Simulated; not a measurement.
## From barrier to diffusion: F in AlInSb2

Method: DFT PBEsol, scalar-relativistic, plane waves, PAW. Run with 420 eV cutoff, 3×3×3 k-mesh, Gaussian smearing of 0.02 eV, no spin polarisation.

Host crystal, relaxed:

```yaml
crystal:
  lattice:
    - [4.47755, 0.00000, 0.00000]
    - [0.00000, 4.47755, 0.00000]
    - [0.00000, 0.00000, 6.33070]
  atoms:
    - { symbol: Al, position: [0.00000, 0.00000, 0.00000] }
    - { symbol: In, position: [0.50000, 0.50000, 0.50000] }
    - { symbol: Sb, position: [0.00000, 0.50000, 0.23349] }
    - { symbol: Sb, position: [0.50000, 0.00000, 0.76651] }
```

In a supercell of 16 host sites with charge -1, interstitial F hops to an equivalent place, moving 3.99 Å. Climbing-image nudged elastic band at fixed cell; the order of the saddle wasn't checked, and the small cell leaves errors of about a tenth of an eV.

Spin-orbit coupling is left out, which matters for the bands and energies of heavy elements.

```csv
image,path (Å),E − E(0) (eV)
0,0.00,0.000
1,1.00,0.071
2,1.99,0.691
3,2.99,0.858
4,4.05,0.805
5,5.11,0.137
6,6.17,0.000
```

What are the barriers forward and back, and what attempt frequency does the shape suggest?

Forward 0.86 eV, back 0.86 eV, the ends being level. For a sinusoidal profile E_b sin²(πx/l), with the F atom alone moving, ν = (1/l)√(E_b/2m) = 3.7×10¹² s⁻¹, within an order of magnitude of the customary 10¹³ s⁻¹; a true prefactor needs the vibrations at the minimum and at the saddle.

With ν = 10¹³ s⁻¹, give the forward jump rate along this one path, the wait 1/k for that jump, the diffusivity D ≈ l²k and the distance √(Dt) covered in an hour at 300, 600 and 1000 K, taking the host as solid throughout.

k = ν exp(−E_b/k_BT):
```csv
T (K),k (1/s),wait (s),D (cm²/s),√(Dt) in 1 h (nm)
300,0.038,26,6.1×10⁻¹⁷,4.7
600,6.2×10⁵,1.6×10⁻⁶,9.8×10⁻¹⁰,1.9×10⁴
1000,4.7×10⁸,2.1×10⁻⁹,7.5×10⁻⁷,5.2×10⁵
```

D = l²k holds for six equivalent jumps in three dimensions (z l²k/6) and is a scale otherwise. Long-range transport needs a connected net of such jumps, and traps slow it. D is that of an interstitial already there. An error of 0.1 eV in the barrier changes k by a factor of 48 at 300 K and 3.2 at 1000 K.

Cost: 1 run of about 73 core-minutes, on AMD EPYC 9R45 (Zen 5) (shared hosts).